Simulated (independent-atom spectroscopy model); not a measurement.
Calculated for a thin film: kinematic factor at the mean atomic weight, Rutherford cross section in the laboratory frame with L'Ecuyer screening, area = atoms × cross section. Energy loss, isotope splitting and nuclear resonances are left out, resolution is ideal, and atoms about as light as the ion give no peak. Conditions: 2 MeV ⁴He ions, scattering angle 160°.

Task: Every element of the compound shows at least one peak. Which elements are present, and in what ratio?

```
energy (keV)  relative intensity
        1208                24.5
        1343                39.7
        1577               100.0
```

In this model the signal per atom, relative to the largest, is 0.245 for the peak at 1208, 0.397 for the peak at 1343, 1.00 for the peak at 1577.

Result: KZnP. Assignments: 1208 P, 1343 K, 1577 Zn. Intensity over signal per atom gives P 24.5/0.245 ≈ 100, K 39.7/0.397 ≈ 100, Zn 100.0/1.00 ≈ 100, in the ratio 1 : 1 : 1.
